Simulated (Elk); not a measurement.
**Mg (Im-3m): momentum density and Compton profiles**

Computed with LDA, all-electron APW+lo in Elk 11.2.3 with local patches, scalar-relativistic; not a measurement.

The structure is one entry of a database and needn't be the stable phase.

The folder already holds the converged ground state.

The species files are Elk's own with the sphere radii set to Mg 2.2 bohr, and with local orbitals added for empty shells (Mg d).

Command:

```sh
OMP_NUM_THREADS=1 elk
```

Input file:

```
tasks
  1
  170

xctype
  3

rgkmax
  7.5

gmaxvr
  14.0

lmaxapw
  9

lmaxo
  7

lmaxi
  2

nrmtscf
  1.5

lradstp
  4

nempty
  4

epspot
  1e-06

epsengy
  0.0001

maxscl
  1

swidth
  0.001

lorbcnd
  .true.

nxlo
  3

hkmax
  8

sppath
  './'

avec
  -2.79018062301 2.79018062301 2.79018062301
  2.79018062301 -2.79018062301 2.79018062301
  2.79018062301 2.79018062301 -2.79018062301

atoms
  1
  'Mg.in'
  1
  0.000000000000 0.000000000000 0.000000000000   0.000 0.000 0.000

ngridk
  14 14 14
```

Each profile then takes a call of task 171 with its own line, for the last one:

```
tasks
  171

hkmax
  8

plot1d
  2 17
  0.0 0.0 0.0
  1.0255381339 1.0255381339 1.0255381339
```

Output (shortened where marked):

```
| Elk code version 11.2.3 |

All units are atomic (Hartree, Bohr, etc.)

| Ground-state run resuming from STATE.OUT |

Lattice vectors :
  -2.790180623       2.790180623       2.790180623
   2.790180623      -2.790180623       2.790180623
   2.790180623       2.790180623      -2.790180623

Reciprocal lattice vectors :
 -0.4749837373E-17   1.125945979       1.125945979
   1.125945979     -0.4749837373E-17   1.125945979
   1.125945979       1.125945979     -0.4749837373E-17

Unit cell volume      :    86.88742894
Brillouin zone volume :    2.854845821

Muffin-tin inner radius fraction :   0.1000000000E-01

Nuclei treated as point charges

Species : 1 (Mg)
 parameters loaded from : Mg.in
 name : magnesium
 nuclear charge    :   -12.00000000
 electronic charge :    12.00000000
 atomic mass :    44305.30466
 muffin-tin radius :    2.200000000
 number of radial points in muffin-tin :    597
 inner part over the whole radius :   0.9104848433E-02
 number on inner part of muffin-tin    :    417
 approximate nuclear radius :   0.5710277704E-04
 number of mesh points to nuclear radius :    193
 atomic positions (lattice), magnetic fields (Cartesian) :
[... 57 lines left out ...]

Smearing type :    3
 Fermi-Dirac
Smearing width :   0.1000000000E-02
Effective electronic temperature (K) :    315.7750248

Mixing type :    3
 Broyden mixing, J. Phys. A: Math. Gen. 17, L317 (1984)

Potential read in from STATE.OUT

| Self-consistent loop started |

| Loop number : 1 |

Reached self-consistent loops maximum

Energies :
 Fermi                       :     0.29431731922006
 sum of occupied eigenvalues :     -103.39775478531
 electron kinetic            :      199.96683380051
 core electron kinetic       :      134.00571244667
 Coulomb                     :     -383.72554299600
 Coulomb potential           :     -282.60154787811
 nuclear-nuclear             :     -46.954811106060
 electron-nuclear            :     -392.39837985921
 Hartree                     :      55.627647969272
 Madelung                    :     -242.42476905694
 xc potential                :     -20.763040707715
 exchange                    :     -14.813176635735
 correlation                 :    -0.91144819116720
 electron entropic           :    -0.44298953681024E-04
 total energy                :     -199.48337832134

Density of states at Fermi energy :    13.80700986
 (states/Hartree/unit cell)

Estimated indirect band gap :   0.4785715454E-02
 from k-point 95 to k-point 52
Estimated direct band gap   :   0.3496445940E-01
 at k-point 24

Charges :
 core                        :    2.000000000
 valence                     :    10.00000000
 interstitial                :    1.153818370
 muffin-tins (core leakage)
  species : 1 (Mg)
   atom 1                    :    10.84618163     ( -0.3406489086E-06)
 total in muffin-tins        :    10.84618163
 total calculated charge     :    11.99998853
 total charge                :    12.00000000
 error                       :   0.1147226101E-04

| Self-consistent loop stopped |
```

The tasks finished; they iterate nothing. With maxscl 1, task 1 only solves the bands in the stored potential.

### Compton profiles

Directional Compton profiles J(p) of the electrons in bands (cores left out) of a crystal in the impulse approximation, Kohn-Sham momentum density, no correlation correction, a cell; Cartesian axes as in the input.

```
Directions : 100, 110, 111
```

```tsv
momentum (bohr⁻¹)	profile first (bohr)	second less first (bohr)	third less first (bohr)
0	3.387	-0.026	-0.017
0.25	3.216	-0.007	-0.001
0.5	2.805	0.006	0.014
0.75	2.122	0.015	-0.011
1	1.587	0	-0.008
1.25	1.392	-0.002	0.002
1.5	1.187	-0.006	0.008
1.75	0.9885	0	0.01
2	0.8095	0.012	0.006
2.25	0.67	0.001	-0.008
2.5	0.5507	-0.005	-0.006
2.75	0.4492	-0.004	-0.003
3	0.3595	0	0.004
3.25	0.2879	0.003	0.007
3.5	0.235	0.002	0
3.75	0.1943	-0.002	-0.004
4	0.1586	-0.002	-0.003
```

Known limits: this read-out of Elk was held against a second program or published values on a few crystals only; momentum cutoff trims the tails of tight shells; anisotropy of a metal carries mesh noise.

It took 29 s on 1 thread of Arm Neoverse V1 (shared host), peak memory 0.05 GiB.
